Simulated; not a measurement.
K2Te:

```xyz
3
Lattice="0.0000 4.0760 4.0760 4.0760 0.0000 4.0760 4.0760 4.0760 0.0000" Properties=species:S:1:pos:R:3 pbc="T T T"
Te    0.0000    0.0000    0.0000
K     6.1140    6.1140    6.1140
K     2.0380    2.0380    2.0380
```

A run of the program on this cell left the log below. Logs are shortened: lines on timing, memory, paths and dates and some standing lists are left out, and cuts for length are marked.

```text
Warning: RAYON_NUM_THREADS=2 ignored (pool sized by the plan → 2); use --threads N
Engine: dft, x86_64-unknown-linux-gnu
Pseudopotentials: kind: paw
Pseudopotential: Te, paw, valence charge 16, recommended cutoff 420 eV (normal), Te.paw
Pseudopotential: K, paw, valence charge 9, recommended cutoff 420 eV (normal), K.paw
Functional definition: PBE
  parameter kappa = 0.804
  parameter beta = 0.06672455060314922
  exchange = pbe_x(kappa = kappa, mu = beta*pi^2/3)
  correlation = pbe_c(beta = beta)
Crystal: 3 atoms, lattice volume = 135.436 Å³
Basis set: ecut = 420 eV, 2685 PW (Γ), exchange–correlation on 80×80×80 points (8 copies of the dense FFT grid, shifted against one another)
Bands: 21, of which v1, the nominal top of the filled ones, is band 17 counted from 1 (16 counted from 0)
Symmetry: 48 space group operations
Space group: Fm-3m (ITA 225), of the structure as read, at distance tolerance 5.1e-5 Å
k-points: 16 of 216
Non-local potential: Te, projectors of the file, l = 0: 2, l = 1: 2, l = 2: 2, l = 3: 2
Non-local potential: K, projectors of the file, l = 0: 3, l = 1: 2, l = 2: 2
PAW form: soft (Blöchl's): semilocal exchange-correlation on the pseudo side does not see the compensation charge
PAW one-centre angular grid: Te, 590 points (default); XC on 64 Gauss nodes
PAW one-centre angular grid: K, 110 points (default); XC on 64 Gauss nodes
Initial density: superposition of atomic densities (neutral atoms: chi_scale 0, normalization atom), corrected by the library's trained network
Initial wavefunctions: pseudopotential atomic-orbital guess
Functional: x = pbe(κ = 0.804, μ = 0.2195149727645171), c = pbe(β = 0.06672455060314922)
SCF iter   1: F=—  HF=-10058.630393 eV  |F-HF|=—  |Δ(HF+E_count)|=         —  Δρ=3.01e-4  dr2=1.59e-4  ethr=1.77e-3  ⟨swp⟩=6.8  Hψ=1769  notcnv=0
preconditioner: auto → none  [insulator: Δε(μ)=2.230 eV  Ē_g=13.503 eV  σ=0.050 eV  W_gap=1.00  n_scr=14 (ndim 8)  ℏωp=14.3 eV  f_vac=0.194  D(μ)=0.00/eV (n_scr^D=0)  ε∞_Penn≈2.1]
SCF iter   2: F=—  HF=-10058.629296 eV  |F-HF|=—  |Δ(HF+E_count)|=   1.10e-3  Δρ=2.41e-4  dr2=1.12e-4  ethr=4.68e-7  ⟨swp⟩=2.9  Hψ=849  notcnv=0
SCF iter   3: F=—  HF=-10058.629385 eV  |F-HF|=—  |Δ(HF+E_count)|=   8.91e-5  Δρ=1.19e-4  dr2=2.05e-5  ethr=3.30e-7  ⟨swp⟩=2.0  Hψ=608  notcnv=0
SCF iter   4: F=—  HF=-10058.629511 eV  |F-HF|=—  |Δ(HF+E_count)|=   1.26e-4  Δρ=4.53e-5  dr2=2.45e-6  ethr=6.03e-8  ⟨swp⟩=2.0  Hψ=608  notcnv=0
SCF iter   5: F=—  HF=-10058.629514 eV  |F-HF|=—  |Δ(HF+E_count)|=   3.32e-6  Δρ=3.19e-5  dr2=1.25e-6  ethr=7.22e-9  ⟨swp⟩=2.8  Hψ=562  notcnv=0
SCF iter   6: F=-10058.629514 eV  HF=-10058.629514 eV  |F-HF|=2.87e-9  |Δ(HF+E_count)|=   5.79e-7  Δρ=1.90e-6  dr2=5.73e-9  ethr=2.94e-10  ⟨swp⟩=5.5  Hψ=1778  notcnv=0
SCF 1 converged in 6 iterations: F = -10058.629514 eV  dr2 = 5.73e-9
  greatest PAW one-centre occupation: 0.998 electrons in one spin orbital (limit 2), on the Te atom at site 0 (counted from 0), in its partial waves of l = 2
SCF converged after 6 iterations
Free energy (F): -10058.629514 eV
Harris-Foulkes:  -10058.629514 eV  (|F-HF|=2.87e-9)
Internal energy: -10058.629514 eV  (E = F + TS)
E sigma→0 (E₀):  -10058.629514 eV
Fermi energy:    3.816856 eV
--- Per-component energies (eV) ---
  E_band       = -546.833425
  E_kinetic    = 689.185940
  E_local      = -3092.184719  (includes V_loc(G=0)·N_el)
  E_nonlocal   = -284.269448
  E_hartree    = 1507.064735
  E_xc         = -395.120640
  E_vxc        = -434.591348  (∫ρ·V_xc dr)
  E_paw        = -6226.803560  (= ΣΔE_a)
  E_vpaw       = -439.106546  (= ΣTr[D̂ρ^β])
  E_aug_tail   = -0.000190  (compensation charges beyond the density's cutoff)
  E_ewald      = -2256.501632
  E_smearing   = -0.000000  (= −TS)
  E_closure    = 0.000000  (closes the sum)
  Σ components = -10058.629514   (vs F -10058.629514, Δ=0.00e0)
--- Forces (eV/Å), atoms counted from 1 ---
  atom   1  Te    -0.00000000    -0.00000000    -0.00000000
  atom   2  K     -0.00000000    -0.00000000    -0.00000000
  atom   3  K      0.00000000    -0.00000000    -0.00000000
  max |Σ_I F_I| component: 2.54e-17 eV/Å
--- Stress (GPa, compression-positive) ---
        0.407968       0.000000      -0.000000
       -0.000000       0.407968      -0.000000
        0.000000      -0.000000       0.407968
  P = ⅓ Tr σ = 0.4080 GPa (4.080 kbar)
--- Band table (eV; the first three rows and the last of 16) ---
  k-point 0: bands = ["-31.5991", "-31.5991", "-31.5991", "-31.5948", "-31.5948", "-26.9512", "-26.9249", "-10.5003", "-10.5003", "-10.5003", "-10.3935", "-10.3935", "-10.3935", "-5.9450", "2.5263", "2.5263", "2.5263", "4.7902", "7.5747", "7.5747", "9.1132"]
  k-point 1: bands = ["-31.5991", "-31.5991", "-31.5991", "-31.5948", "-31.5948", "-26.9494", "-26.9266", "-10.4970", "-10.4939", "-10.4939", "-10.4082", "-10.4013", "-10.4013", "-5.9123", "2.2867", "2.5405", "2.5405", "5.3138", "7.5553", "7.5553", "8.7378"]
  k-point 2: bands = ["-31.5991", "-31.5991", "-31.5991", "-31.5948", "-31.5948", "-26.9444", "-26.9313", "-10.4892", "-10.4758", "-10.4758", "-10.4385", "-10.4221", "-10.4221", "-5.8476", "1.9779", "2.5683", "2.5683", "6.1804", "7.5660", "7.5660", "7.8114"]
  k-point 15: bands = ["-31.5991", "-31.5991", "-31.5990", "-31.5948", "-31.5948", "-26.9399", "-26.9354", "-10.5696", "-10.5338", "-10.4899", "-10.4150", "-10.3736", "-10.3670", "-5.7772", "1.9715", "2.3458", "2.5392", "5.9513", "7.2639", "8.1105", "8.4365"]
```

**Question.** Write the input and the command behind it.

**Answer.** Single point with PBE, no spin polarisation. The files as run (others can give the same):

input.yaml
```yaml
crystal:
  lattice:
    - [0.0, 4.076, 4.076]
    - [4.076, 0.0, 4.076]
    - [4.076, 4.076, 0.0]
  atoms:
    - { symbol: Te, position: [0.0, 0.0, 0.0] }
    - { symbol: K, position: [0.75, 0.75, 0.75] }
    - { symbol: K, position: [0.25, 0.25, 0.25] }
hamiltonian:
  xc: pbe
  pseudopotentials: { kind: paw }
kpoints:
  mp_grid: { grid: [6, 6, 6] }
scf:
  occupations: { method: fermi_dirac, width: 0.05 }
output:
  forces: true
  stress: true
  eigenvalues: true
```

Potentials or basis: built-in PAW.
Launch:
```sh
$ dft run input.yaml --threads 2 --pin off --max-ram 5120MiB --backend cpu --events-out ev --progress --plain --runs-dir out
```

Caveat: spin-orbit coupling is left out, which moves the levels of the heavy elements.

Cost: the PBE single point behind this (3 atoms in its input) took 0.53 s on 2 threads of AMD EPYC 9B45 (Zen 5), with a peak memory of 0.42 GiB. The host was shared, and the program was a development build.
